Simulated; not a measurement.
# MgPd3: structure types compared, part 2 of 2

Which of 2 starting structures gives the lowest energy for MgPd3? Each is relaxed alike.

DFT PBE, scalar-relativistic, plane waves, PAW. Earlier steps stand in the parts before.

### 5 Probe: one point at the start (candidate B)

File input.yaml:

```yaml
crystal:
  lattice:
    - [-1.98811675, 1.98811675, 3.8681356]
    - [1.98811675, -1.98811675, 3.8681356]
    - [1.98811675, 1.98811675, -3.8681356]
  atoms:
    - { symbol: Mg, position: [0.0, 0.0, 0.0] }
    - { symbol: Pd, position: [0.5, 0.5, 0.0] }
    - { symbol: Pd, position: [0.75, 0.25, 0.5] }
    - { symbol: Pd, position: [0.25, 0.75, 0.5] }
basis:
  ecutwfc: 420
kpoints:
  mp_grid: { grid: [6, 6, 6] }
hamiltonian:
  xc: pbe
scf:
  occupations: { method: gaussian, width: 0.1 }
  lower_state_search: "off"
output:
  forces: true
  stress: true
  eigenvalues: true
```

Command:

```sh
> dft run input.yaml --threads 1 --pin off --max-ram 2560MiB --backend cpu --events-out ev --progress --plain --runs-dir out
```

Output, shortened:

```text
Warning: RAYON_NUM_THREADS=1 ignored (pool sized by the plan → 1); use --threads N
[...]
Pseudopotentials: kind: paw
Pseudopotential: Mg, paw, valence charge 10, recommended cutoff 420 eV (normal), Mg.paw
Pseudopotential: Pd, paw, valence charge 18, recommended cutoff 420 eV (normal), Pd.paw
Functional definition: PBE
[...]
Crystal: 4 atoms, lattice volume = 61.157 Å³
Basis set: ecut = 420 eV, 1193 PW (Γ), exchange–correlation on 64×64×64 points (8 copies of the dense FFT grid, shifted against one another)
Bands: 39, of which v1, the nominal top of the filled ones, is band 32 counted from 1 (31 counted from 0)
Symmetry: 16 space group operations
Space group: I4/mmm (ITA 139), of the structure as read, at distance tolerance 3.9e-5 Å
k-points: 30 of 216
[...]
SCF iter   1: F=—  HF=-22844.223074 eV  |F-HF|=—  |Δ(HF+E_count)|=         —  Δρ=6.04e-3  dr2=1.02e-2  ethr=1.77e-3  ⟨swp⟩=5.6  Hψ=4490  notcnv=0  defer=9
[...]
SCF iter   7: F=-22844.221509 eV  HF=-22844.221509 eV  |F-HF|=1.12e-8  |Δ(HF+E_count)|=   3.27e-8  Δρ=5.04e-6  dr2=1.67e-8  ethr=1.56e-10  ⟨swp⟩=7.5  Hψ=4407  notcnv=0
[...]
SCF converged after 7 iterations
Free energy (F): -22844.221509 eV
[...]
E sigma→0 (E₀):  -22844.215066 eV
Entropy (-TS):   -0.012886 eV (-3.221 meV/atom)
Fermi energy:    16.356618 eV
[...]
--- Forces (eV/Å), atoms counted from 1 ---
  atom   1  Mg     0.00000000     0.00000000     0.00000000
  atom   2  Pd     0.00000000    -0.00000000     0.00000000
  atom   3  Pd    -0.00000000     0.00000000    -0.00000000
  atom   4  Pd     0.00000000    -0.00000000     0.00000000
[...]
--- Stress (GPa, compression-positive) ---
        3.470403       0.000000      -0.000000
        0.000000       3.470403       0.000000
       -0.000000      -0.000000       3.846689
  P = ⅓ Tr σ = 3.5958 GPa (35.958 kbar)
--- Band table (eV; the first three rows and the last of 30) ---
[...]
```

Wall time 3.2 s (1 thread of Arm Neoverse V2, shared host); peak memory 0.34 GiB.

Read-out: pressure 3.6 GPa, largest force 0.00 eV/Å, gap on this mesh none (metal). The gap decides the next run's mesh: 16×16×16 points.

### 6 Full relaxation (candidate B)

Changes to input.yaml since step 5:

```diff
@@ -13,3 +13,3 @@
 kpoints:
-  mp_grid: { grid: [6, 6, 6] }
+  mp_grid: { grid: [16, 16, 16] }
 hamiltonian:
@@ -18,3 +18,2 @@
   occupations: { method: gaussian, width: 0.1 }
-  lower_state_search: "off"
 output:
@@ -23 +22,6 @@
   eigenvalues: true
+relax:
+  adjacent_minimum: "off"
+  f_tol: 0.01
+  max_steps: 80
+  cell: { stress_tol: 0.05 }
```

Command:

```sh
> dft run input.yaml --threads 1 --pin off --max-ram 2560MiB --backend cpu --events-out ev --progress --plain --runs-dir out
```

Output:

```text
Warning: RAYON_NUM_THREADS=1 ignored (pool sized by the plan → 1); use --threads N
Engine: dft, aarch64-unknown-linux-gnu
Pseudopotentials: kind: paw
Pseudopotential: Mg, paw, valence charge 10, recommended cutoff 420 eV (normal), Mg.paw
Pseudopotential: Pd, paw, valence charge 18, recommended cutoff 420 eV (normal), Pd.paw
Functional definition: PBE
  parameter kappa = 0.804
  parameter beta = 0.06672455060314922
  exchange = pbe_x(kappa = kappa, mu = beta*pi^2/3)
  correlation = pbe_c(beta = beta)
Crystal: 4 atoms, lattice volume = 61.157 Å³
Basis set: ecut = 420 eV, 1193 PW (Γ), exchange–correlation on 64×64×64 points (8 copies of the dense FFT grid, shifted against one another)
Bands: 39, of which v1, the nominal top of the filled ones, is band 32 counted from 1 (31 counted from 0)
Symmetry: 16 space group operations
Space group: I4/mmm (ITA 139), of the structure as read, at distance tolerance 3.9e-5 Å
k-points: 349 of 4096
Non-local potential: Mg, projectors of the file, l = 0: 3, l = 1: 2, l = 2: 1
Non-local potential: Pd, projectors of the file, l = 0: 2, l = 1: 2, l = 2: 2, l = 3: 1
PAW form: soft (Blöchl's): semilocal exchange-correlation on the pseudo side does not see the compensation charge
PAW one-centre angular grid: Mg, 110 points (default); XC on 64 Gauss nodes
PAW one-centre angular grid: Pd, 590 points (default); XC on 64 Gauss nodes
Initial density: superposition of atomic densities (neutral atoms: chi_scale 0, normalization atom), corrected by the library's trained network
Initial wavefunctions: pseudopotential atomic-orbital guess
Functional: x = pbe(κ = 0.804, μ = 0.2195149727645171), c = pbe(β = 0.06672455060314922)
SCF iter   1: F=—  HF=-22844.231452 eV  |F-HF|=—  |Δ(HF+E_count)|=         —  Δρ=6.29e-3  dr2=1.17e-2  ethr=1.77e-3  ⟨swp⟩=5.4  Hψ=52137  notcnv=0  defer=96
preconditioner: auto → Kerker (q_TF=auto, 2.749 Å⁻¹)  [metal: Δε(μ)=0.008 eV  Ē_g=8.458 eV  σ=0.100 eV  W_gap=0.04  n_scr=14 (ndim 8)  ℏωp=26.9 eV  f_vac=0.000  D(μ)=2.18/eV (n_scr^D=14)]
SCF iter   2: F=—  HF=-22844.230139 eV  |F-HF|=—  |Δ(HF+E_count)|=   1.31e-3  Δρ=2.95e-3  dr2=2.60e-3  ethr=1.83e-5  ⟨swp⟩=1.2  Hψ=16464  notcnv=0  defer=132
SCF iter   3: F=—  HF=-22844.229802 eV  |F-HF|=—  |Δ(HF+E_count)|=   3.37e-4  Δρ=5.10e-4  dr2=2.11e-4  ethr=4.07e-6  ⟨swp⟩=1.0  Hψ=13119  notcnv=0  defer=132
SCF iter   4: F=—  HF=-22844.229759 eV  |F-HF|=—  |Δ(HF+E_count)|=   4.28e-5  Δρ=1.78e-4  dr2=3.33e-5  ethr=3.29e-7  ⟨swp⟩=2.3  Hψ=18069  notcnv=0  defer=132
SCF iter   5: F=—  HF=-22844.229754 eV  |F-HF|=—  |Δ(HF+E_count)|=   5.19e-6  Δρ=4.77e-5  dr2=2.80e-6  ethr=5.20e-8  ⟨swp⟩=2.5  Hψ=17467  notcnv=0  defer=132
SCF iter   6: F=—  HF=-22844.229753 eV  |F-HF|=—  |Δ(HF+E_count)|=   6.13e-7  Δρ=1.23e-5  dr2=1.45e-7  ethr=4.37e-9  ⟨swp⟩=2.3  Hψ=18460  notcnv=0  defer=132
SCF iter   7: F=-22844.229753 eV  HF=-22844.229753 eV  |F-HF|=9.30e-9  |Δ(HF+E_count)|=   3.49e-8  Δρ=4.48e-6  dr2=1.27e-8  ethr=1.56e-10  ⟨swp⟩=7.5  Hψ=51065  notcnv=0
SCF 1 converged in 7 iterations: F = -22844.229753 eV  dr2 = 1.27e-8
relax step   1: F+E_penalty+E_count = -22844.22975293 eV  Δ(F+E_penalty+E_count) = +0.000e0 eV  max|allowed force component| = 1.908e-17 eV/Å  Δτ_max = 0.0000 Å  P = +3.572 GPa  Ω = 61.157 Å³  (7 SCF iters, dr2 threshold 1.00e-7 eV, accepted)
Crystal: 4 atoms, lattice volume = 63.671 Å³
Basis set: ecut = 420 eV, 1249 PW (Γ), exchange–correlation on 64×64×64 points (8 copies of the dense FFT grid, shifted against one another)
Initial density: handed on by an earlier stage of this run
Initial wavefunctions: those handed on with the density
iter 1 solved again at ethr=7.00e-5 eV; its pass at ethr=3.10e-3 eV (dr2=4.48e-2 eV) is discarded
SCF iter   1: F=—  HF=-22844.252541 eV  |F-HF|=—  |Δ(HF+E_count)|=         —  Δρ=6.64e-3  dr2=4.53e-2  ethr=7.00e-5  ⟨swp⟩=1.4  Hψ=60591  notcnv=0
preconditioner: auto → Kerker (q_TF=auto, 2.731 Å⁻¹)  [metal: Δε(μ)=0.003 eV  Ē_g=8.197 eV  σ=0.100 eV  W_gap=0.01  n_scr=22 (ndim 8)  ℏωp=26.3 eV  f_vac=0.000  D(μ)=2.17/eV (n_scr^D=14)]
SCF iter   2: F=—  HF=-22844.245413 eV  |F-HF|=—  |Δ(HF+E_count)|=   7.13e-3  Δρ=3.48e-3  dr2=1.44e-2  ethr=7.00e-5  ⟨swp⟩=1.0  Hψ=13611  notcnv=0
SCF iter   3: F=—  HF=-22844.242013 eV  |F-HF|=—  |Δ(HF+E_count)|=   3.40e-3  Δρ=9.22e-4  dr2=1.42e-3  ethr=2.25e-5  ⟨swp⟩=1.4  Hψ=13797  notcnv=0
SCF iter   4: F=—  HF=-22844.241569 eV  |F-HF|=—  |Δ(HF+E_count)|=   4.44e-4  Δρ=3.28e-4  dr2=9.59e-5  ethr=2.23e-6  ⟨swp⟩=2.1  Hψ=17891  notcnv=0
SCF iter   5: F=—  HF=-22844.241543 eV  |F-HF|=—  |Δ(HF+E_count)|=   2.67e-5  Δρ=7.07e-5  dr2=2.66e-6  ethr=1.50e-7  ⟨swp⟩=2.1  Hψ=22497  notcnv=0
SCF iter   6: F=-22844.241543 eV  HF=-22844.241543 eV  |F-HF|=2.95e-8  |Δ(HF+E_count)|=   2.99e-7  Δρ=1.85e-5  dr2=1.76e-7  ethr=6.25e-10  ⟨swp⟩=6.0  Hψ=54836  notcnv=0
SCF 2 converged in 6 iterations: F = -22844.241543 eV  dr2 = 1.76e-7
relax step   2: F+E_penalty+E_count = -22844.24154286 eV  Δ(F+E_penalty+E_count) = -1.179e-2 eV  max|allowed force component| = 5.551e-17 eV/Å  Δτ_max = 0.0000 Å  P = -1.757 GPa  Ω = 63.671 Å³  energy of the carried Pulay correction = -7.721e-4 eV  (6 SCF iters, dr2 threshold 4.00e-7 eV, accepted)
Crystal: 4 atoms, lattice volume = 62.819 Å³
Basis set: ecut = 420 eV, 1233 PW (Γ), exchange–correlation on 64×64×64 points (8 copies of the dense FFT grid, shifted against one another)
iter 1 solved again at ethr=8.43e-6 eV; its pass at ethr=3.10e-3 eV (dr2=5.39e-3 eV) is discarded
SCF iter   1: F=—  HF=-22844.248027 eV  |F-HF|=—  |Δ(HF+E_count)|=         —  Δρ=2.26e-3  dr2=5.07e-3  ethr=8.43e-6  ⟨swp⟩=1.0  Hψ=56583  notcnv=0
preconditioner: auto → Kerker (q_TF=auto, 2.737 Å⁻¹)  [metal: Δε(μ)=0.003 eV  Ē_g=8.228 eV  σ=0.100 eV  W_gap=0.01  n_scr=14 (ndim 8)  ℏωp=26.5 eV  f_vac=0.000  D(μ)=2.36/eV (n_scr^D=14)]
SCF iter   2: F=—  HF=-22844.247225 eV  |F-HF|=—  |Δ(HF+E_count)|=   8.02e-4  Δρ=1.16e-3  dr2=1.57e-3  ethr=7.92e-6  ⟨swp⟩=1.0  Hψ=13611  notcnv=0
SCF iter   3: F=—  HF=-22844.246856 eV  |F-HF|=—  |Δ(HF+E_count)|=   3.69e-4  Δρ=3.13e-4  dr2=1.60e-4  ethr=2.45e-6  ⟨swp⟩=1.3  Hψ=13736  notcnv=0
SCF iter   4: F=—  HF=-22844.246808 eV  |F-HF|=—  |Δ(HF+E_count)|=   4.75e-5  Δρ=1.10e-4  dr2=1.08e-5  ethr=2.50e-7  ⟨swp⟩=2.1  Hψ=17688  notcnv=0
iter 5 did not close the SCF: its close was put off for the readings that it lacked (scf_convergence_deferred on its scf_iter line)
SCF iter   5: F=-22844.246805 eV  HF=-22844.246805 eV  |F-HF|=2.50e-8  |Δ(HF+E_count)|=   3.67e-6  Δρ=2.42e-5  dr2=3.07e-7  ethr=1.69e-8  ⟨swp⟩=2.0  Hψ=22627  notcnv=0
SCF iter   6: F=-22844.246805 eV  HF=-22844.246805 eV  |F-HF|=5.53e-10  |Δ(HF+E_count)|=   3.02e-8  Δρ=6.16e-6  dr2=1.69e-8  ethr=4.79e-10  ⟨swp⟩=2.5  Hψ=50848  notcnv=0
SCF 3 converged in 6 iterations: F = -22844.246805 eV  dr2 = 1.69e-8
relax step   3: F+E_penalty+E_count = -22844.24680472 eV  Δ(F+E_penalty+E_count) = -5.262e-3 eV  max|allowed force component| = 3.990e-17 eV/Å  Δτ_max = 0.0000 Å  P = -0.096 GPa  Ω = 62.819 Å³  energy of the carried Pulay correction = -5.130e-4 eV  (6 SCF iters, dr2 threshold 4.00e-7 eV, accepted)
Crystal: 4 atoms, lattice volume = 62.769 Å³
iter 1 solved again at ethr=3.52e-8 eV; its pass at ethr=3.10e-3 eV (dr2=2.26e-5 eV) is discarded
SCF iter   1: F=—  HF=-22844.246850 eV  |F-HF|=—  |Δ(HF+E_count)|=         —  Δρ=1.61e-4  dr2=2.14e-5  ethr=3.52e-8  ⟨swp⟩=2.0  Hψ=54879  notcnv=0
preconditioner: auto → Kerker (q_TF=auto, 2.737 Å⁻¹)  [metal: Δε(μ)=0.005 eV  Ē_g=8.249 eV  σ=0.100 eV  W_gap=0.03  n_scr=14 (ndim 8)  ℏωp=26.5 eV  f_vac=0.000  D(μ)=2.31/eV (n_scr^D=14)]
SCF iter   2: F=—  HF=-22844.246850 eV  |F-HF|=—  |Δ(HF+E_count)|=   3.35e-8  Δρ=7.82e-5  dr2=5.99e-6  ethr=3.35e-8  ⟨swp⟩=1.0  Hψ=13611  notcnv=0
SCF iter   3: F=—  HF=-22844.246849 eV  |F-HF|=—  |Δ(HF+E_count)|=   1.46e-6  Δρ=2.29e-5  dr2=7.89e-7  ethr=9.36e-9  ⟨swp⟩=1.0  Hψ=13628  notcnv=0
SCF iter   4: F=—  HF=-22844.246849 eV  |F-HF|=—  |Δ(HF+E_count)|=   2.45e-7  Δρ=8.95e-6  dr2=6.92e-8  ethr=1.23e-9  ⟨swp⟩=2.0  Hψ=15930  notcnv=0
iter 5 did not close the SCF: its close was put off for the readings that it lacked (scf_convergence_deferred on its scf_iter line)
SCF iter   5: F=-22844.246849 eV  HF=-22844.246849 eV  |F-HF|=1.10e-9  |Δ(HF+E_count)|=   2.70e-8  Δρ=2.47e-6  dr2=3.82e-9  ethr=1.08e-10  ⟨swp⟩=2.1  Hψ=19311  notcnv=0
SCF iter   6: F=-22844.246849 eV  HF=-22844.246849 eV  |F-HF|=7.28e-12  |Δ(HF+E_count)|=  7.35e-10  Δρ=5.11e-7  dr2=1.23e-10  ethr=5.97e-12  ⟨swp⟩=1.9  Hψ=41358  notcnv=0
SCF 4 converged in 6 iterations: F = -22844.246849 eV  dr2 = 1.23e-10
relax step   4: F+E_penalty+E_count = -22844.24684860 eV  Δ(F+E_penalty+E_count) = -4.389e-5 eV  max|allowed force component| = 1.908e-17 eV/Å  Δτ_max = 0.0000 Å  P = +0.005 GPa  Ω = 62.769 Å³  energy of the carried Pulay correction = -4.969e-4 eV  (6 SCF iters, dr2 threshold 3.92e-8 eV, accepted)
Basis set: ecut = 420 eV, 1233 PW (Γ), exchange–correlation on 72×72×72 points (8 copies of the dense FFT grid, shifted against one another)
Initial wavefunctions: pseudopotential atomic-orbital guess (no wavefunctions were taken with the density)
iter 1 solved again at ethr=1.23e-8 eV; its pass at ethr=3.10e-3 eV (dr2=7.86e-6 eV) is discarded
SCF iter   1: F=—  HF=-22844.247164 eV  |F-HF|=—  |Δ(HF+E_count)|=         —  Δρ=2.32e-4  dr2=9.28e-7  ethr=1.23e-8  ⟨swp⟩=3.8  Hψ=88599  notcnv=0
preconditioner: auto → Kerker (q_TF=auto, 2.737 Å⁻¹)  [metal: Δε(μ)=0.004 eV  Ē_g=8.250 eV  σ=0.100 eV  W_gap=0.02  n_scr=14 (ndim 8)  ℏωp=26.5 eV  f_vac=0.000  D(μ)=2.31/eV (n_scr^D=14)]
SCF iter   2: F=—  HF=-22844.247251 eV  |F-HF|=—  |Δ(HF+E_count)|=   8.70e-5  Δρ=1.18e-4  dr2=2.37e-7  ethr=1.45e-9  ⟨swp⟩=1.4  Hψ=17699  notcnv=0
SCF iter   3: F=—  HF=-22844.247282 eV  |F-HF|=—  |Δ(HF+E_count)|=   3.02e-5  Δρ=6.75e-6  dr2=1.17e-9  ethr=3.70e-10  ⟨swp⟩=2.5  Hψ=20547  notcnv=0
SCF iter   4: F=—  HF=-22844.247282 eV  |F-HF|=—  |Δ(HF+E_count)|=   9.08e-8  Δρ=4.92e-7  dr2=4.20e-11  ethr=1.83e-12  ⟨swp⟩=2.1  Hψ=22992  notcnv=0
iter 5 did not close the SCF: its close was put off for the readings that it lacked (scf_convergence_deferred on its scf_iter line)
SCF iter   5: F=-22844.247282 eV  HF=-22844.247282 eV  |F-HF|=7.28e-12  |Δ(HF+E_count)|=  8.00e-11  Δρ=7.57e-8  dr2=3.74e-12  ethr=1.00e-12  ⟨swp⟩=1.0  Hψ=13611  notcnv=0
iter 6 did not close the SCF: its close was put off for the readings that it lacked (scf_convergence_deferred on its scf_iter line)
SCF iter   6: F=-22844.247282 eV  HF=-22844.247282 eV  |F-HF|=0.00e0  |Δ(HF+E_count)|=    0.00e0  Δρ=2.51e-8  dr2=7.11e-13  ethr=1.00e-12  ⟨swp⟩=1.0  Hψ=13611  notcnv=0
iter 7 did not close the SCF: its close was put off for the readings that it lacked (scf_convergence_deferred on its scf_iter line)
SCF iter   7: F=-22844.247282 eV  HF=-22844.247282 eV  |F-HF|=7.28e-12  |Δ(HF+E_count)|=    0.00e0  Δρ=8.81e-9  dr2=8.46e-14  ethr=1.00e-12  ⟨swp⟩=1.0  Hψ=13611  notcnv=0
iter 8 did not close the SCF: its close was put off for the readings that it lacked (scf_convergence_deferred on its scf_iter line)
SCF iter   8: F=-22844.247282 eV  HF=-22844.247282 eV  |F-HF|=0.00e0  |Δ(HF+E_count)|=    0.00e0  Δρ=3.09e-9  dr2=4.95e-15  ethr=1.00e-12  ⟨swp⟩=1.0  Hψ=13611  notcnv=0
SCF iter   9: F=-22844.247282 eV  HF=-22844.247282 eV  |F-HF|=7.28e-12  |Δ(HF+E_count)|=    0.00e0  Δρ=7.73e-10  dr2=4.49e-16  ethr=1.00e-12  ⟨swp⟩=1.0  Hψ=28618  notcnv=0
SCF 5 converged in 9 iterations: F = -22844.247282 eV  dr2 = 4.49e-16
relax step   5: F+E_penalty+E_count = -22844.24728161 eV  Δ(F+E_penalty+E_count) = -4.330e-4 eV  max|allowed force component| = 1.041e-17 eV/Å  Δτ_max = 0.0000 Å  P = -0.007 GPa  Ω = 62.769 Å³  stress off target by 3.38e-2 GPa  SCF on the basis re-selected at this cell (its energy is not comparable with the rows above)  (9 SCF iters)
basis re-selected at this cell: Δ(F+E_penalty+E_count) = -4.330e-4 eV, ΔP = -0.013 GPa vs the last step (what re-selecting the basis moved, of the pressure what is left beyond the Pulay correction that the steps carried, after the strain that the cell walked since its last selection, with what the two solves' SCF thresholds leave and, on support functions, any second-order correction that the steps lacked; it is no measure of the basis error at this ecutwfc). The dense FFT grid was sized anew with the basis: this SCF ran on 36×36×36 points, the steps before it on 32×32×32, so part of this shift can come from that change (see relax.cell in the input reference). This SCF's stress stands 3.38e-2 GPa from its target on what of the cell is left free (relax.cell.stress_tol is 5.00e-2 GPa) and its largest allowed force component is 1.04e-17 eV/Å (relax.f_tol is 1.00e-2 eV/Å): within both
SCF converged after 9 iterations
Free energy (F): -22844.247282 eV
Harris-Foulkes:  -22844.247282 eV  (|F-HF|=7.28e-12)
Internal energy: -22844.235754 eV  (E = F + TS)
E sigma→0 (E₀):  -22844.241518 eV
Entropy (-TS):   -0.011527 eV (-2.882 meV/atom)
Fermi energy:    15.830410 eV
--- Per-component energies (eV) ---
  E_band       = -859.544466
  E_kinetic    = 1621.017231
  E_local      = -7317.323928  (includes V_loc(G=0)·N_el)
  E_nonlocal   = 747.071099
  E_hartree    = 2890.821013
  E_xc         = -536.062546
  E_vxc        = -673.583730  (∫ρ·V_xc dr)
  E_paw        = -11544.289900  (= ΣΔE_a)
  E_vpaw       = -1018.367815  (= ΣTr[D̂ρ^β])
  E_aug_tail   = 0.000650  (compensation charges beyond the density's cutoff)
  E_ewald      = -8705.469373
  E_smearing   = -0.011527  (= −TS)
  E_closure    = 0.000000  (closes the sum)
  Σ components = -22844.247282   (vs F -22844.247282, Δ=0.00e0)
--- Forces (eV/Å), atoms counted from 1 ---
  atom   1  Mg     0.00000000     0.00000000     0.00000000
  atom   2  Pd    -0.00000000     0.00000000    -0.00000000
  atom   3  Pd     0.00000000     0.00000000     0.00000000
  atom   4  Pd     0.00000000     0.00000000     0.00000000
  max |Σ_I F_I| component: 4.16e-17 eV/Å
--- Stress (GPa, compression-positive) ---
       -0.027836       0.000000       0.000000
        0.000000      -0.027836       0.000000
       -0.000000      -0.000000       0.033808
  P = ⅓ Tr σ = -0.0073 GPa (-0.073 kbar)
--- Band table (eV; the first three rows and the last of 349) ---
  k-point 0: bands = ["-68.0128", "-67.9677", "-67.9565", "-58.9984", "-33.8251", "-33.7857", "-33.7857", "-33.7771", "-33.7771", "-33.6944", "-33.6251", "-33.6251", "-33.5985", "-25.7548", "-25.7548", "-25.7548", "8.8413", "11.4543", "11.7731", "11.8326", "12.5969", "12.5969", "12.9850", "12.9982", "12.9982", "14.1929", "14.6355", "14.7723", "15.0212", "15.0212", "15.2174", "16.0382", "18.7468", "22.5591", "22.5591", "23.1931", "23.1931", "23.4984", "23.5491"]
  k-point 1: bands = ["-68.0123", "-67.9677", "-67.9569", "-58.9984", "-33.8268", "-33.7832", "-33.7805", "-33.7798", "-33.7772", "-33.6916", "-33.6311", "-33.6246", "-33.5993", "-25.7549", "-25.7548", "-25.7548", "8.9260", "11.5002", "11.8027", "11.8839", "12.5417", "12.6398", "12.9764", "13.0016", "13.0092", "14.2093", "14.6128", "14.7693", "14.8794", "14.9761", "15.1687", "15.9669", "18.9561", "22.2001", "22.2441", "22.3010", "22.7133", "23.9787", "24.4154"]
  k-point 2: bands = ["-68.0109", "-67.9678", "-67.9582", "-58.9984", "-33.8314", "-33.7892", "-33.7777", "-33.7763", "-33.7629", "-33.6844", "-33.6483", "-33.6234", "-33.6018", "-25.7552", "-25.7549", "-25.7548", "9.1754", "11.6219", "11.8789", "12.0329", "12.4136", "12.7588", "12.9031", "13.0137", "13.0885", "14.2534", "14.5373", "14.5502", "14.7576", "14.8119", "15.0332", "15.8262", "19.4796", "21.1626", "21.4317", "21.8570", "22.2095", "24.2764", "25.4130"]
  k-point 348: bands = ["-67.9995", "-67.9810", "-67.9565", "-58.9984", "-33.8463", "-33.8463", "-33.7249", "-33.7025", "-33.6996", "-33.6996", "-33.6915", "-33.6417", "-33.6417", "-25.7557", "-25.7546", "-25.7546", "10.8663", "11.0140", "11.6729", "11.8093", "11.8344", "11.8344", "12.1763", "13.6611", "14.1376", "14.3502", "14.3502", "14.9702", "15.1742", "15.5374", "15.5374", "15.6287", "16.0358", "18.2596", "18.2596", "23.4804", "24.2912", "27.3762", "27.9844"]
--- Relaxed structure (4 steps of the walk, 4 accepted, 1 SCFs on fresh bases) ---
  F+E_penalty+E_count = -22844.24728161 eV   max|allowed force component| = 1.041e-17 eV/Å   (the final SCF, on the basis selected at the relaxed cell)
  cell:  # Å, volume = 62.7686 Å³
    - [-2.0040906130716034, 2.0040906130716034, 3.907040083501145]
    - [2.0040906130716034, -2.0040906130716034, 3.907040083501145]
    - [2.0040906130716034, 2.0040906130716034, -3.907040083501145]
  atoms:
    - { symbol: Mg, position: [4.6184261786561015e-34, -1.2944367453471e-33, -9.29839475411674e-34] }
    - { symbol: Pd, position: [0.49999999999999994, 0.49999999999999994, 1.9796425573463525e-33] }
    - { symbol: Pd, position: [0.75, 0.24999999999999994, 0.49999999999999994] }
    - { symbol: Pd, position: [0.24999999999999994, 0.75, 0.49999999999999994] }
```

Wall time 3.2 min (1 thread of Arm Neoverse V2, shared host); peak memory 0.8 GiB.

Step by step:

```
step  E - E(step 1) (eV/cell)  largest force component (eV/Å)  pressure (GPa)  volume (Å³)
   1                   0.0000                          0.0000            3.57        61.16
   2                  -0.0118                          0.0000           -1.76        63.67
   3                  -0.0171                          0.0000           -0.10        62.82
   4                  -0.0171                          0.0000            0.01        62.77
   5                  -0.0175                          0.0000           -0.01        62.77
```

Step 1 is the start. Step 5 repeats the geometry before it on a plane-wave basis chosen anew for that cell, so its energy need not be comparable with the rows above.

Lengths and angles in the start's conventional setting:

|  | before | after | change |
| --- | --- | --- | --- |
| a (Å) | 3.976 | 4.008 | +0.8 % |
| b (Å) | 3.976 | 4.008 | +0.8 % |
| c (Å) | 7.736 | 7.814 | +1.0 % |
| volume (Å³/atom) | 15.29 | 15.69 | +2.6 % |
| shortest distance (Å) | 2.774 | 2.799 | +0.9 % |
| space group (0.01 Å) | I4/mmm | I4/mmm | same |

The run keeps the 16 symmetry operations of the start, so it could not have lowered the symmetry.

### 7 Results

This closing draws on all 2 parts.

Formation energies count from the elements, computed with the same settings in runs not shown here.

```
candidate                                                              start  space group at the end  atoms  volume (Å³/atom)  energy above the lowest (meV/atom)  gap on the mesh (eV)  formation energy (eV/atom)
        A   structure listed in a database for this formula (Pm-3m, No. 221)                   Pm-3m      4             15.64                                 0.0                  0.00                      -0.472
        B  structure listed in a database for this formula (I4/mmm, No. 139)                  I4/mmm      4             15.69                                 0.7                  0.00                      -0.472
```

**Reading.** A and B end within 0.7 meV/atom of each other, too close to rank at this accuracy. The ranking holds among these candidates alone. With -0.47 eV/atom the lowest lies under the elements, which doesn't yet make it stable against other compounds of them.
